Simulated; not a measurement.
Runs of the program on LaNi2As2. It takes space group I4/mmm (No. 139, tetragonal). Conventional cell: a = 4.111 Å, b = 4.111 Å, c = 10.036 Å, α = 90.00°, β = 90.00°, γ = 90.00°. Around La (site symmetry 4/mmm) lie 10 As at 3.22 to 3.63 Å and 8 Ni at 3.24 Å. As (site symmetry 4mm) has 4 Ni at 2.34 Å as nearest neighbours. Around Ni (site symmetry -4m2) lie 4 As at 2.34 Å. The cell is a database's computed one.

| task | level | cell | target pressure (GPa) | points for each segment of the path | gap on the mesh (eV) | pressure (GPa) | moment (μB) | largest force (eV/Å) |
| --- | --- | --- | --- | --- | --- | --- | --- | --- |
| relaxation of cell and atoms | PBEsol | relaxed to 5 GPa | 5 | - | none | 5.0 | 0.00 | - |
| relaxation of cell and atoms | PBEsol | relaxed to 2 GPa | 2 | - | none | 2.0 | 0.00 | - |
| band structure | PBE | as given | - | 14 | none | 4.7 | 0.00 | (a) |
| band structure | PBEsol | as given | - | 14 | none | -0.9 | 0.00 | 0.30 |

Alike in all rows: potentials or basis built-in PAW; spin collinear, ferromagnetic start; k mesh 7 × 7 × 7; cutoff (eV) 420; smearing fermi-dirac 0.05 eV.

Question: Estimate the missing entries.

Answer: (a) 0.50.

Caveats: the starting moments weren't kept; the PAW data sets come from PBE, with cores solved anew for the run's functional, which leaves a small shift of forces and pressure (some runs); the plane-wave basis is chosen anew once the cell has moved, so the energies of steps on either side of that aren't comparable (some runs); spin-orbit coupling is left out, which moves the levels of the heavy elements (some runs).

A k mesh can miss the band edges, and the runs leave out spin-orbit coupling on As, La.

A gap of «none» marks a metal or a gap under the smearing width.

Wall times with 5 atoms in the input: PBEsol band structure, 36 s; PBE band structure, 46 s; PBEsol cell relaxation (2 runs), 92 s to 1.8 min each. They ran on 2 threads of Intel Xeon at 2.7 GHz. Launch command: `dft run input.yaml --threads 2 --pin off --max-ram 5632MiB --backend cpu --events-out ev --progress --plain --runs-dir out`. The times give a sense of scale, and aren't a controlled comparison. The hosts were shared, so the times are rough. The program was a development build.
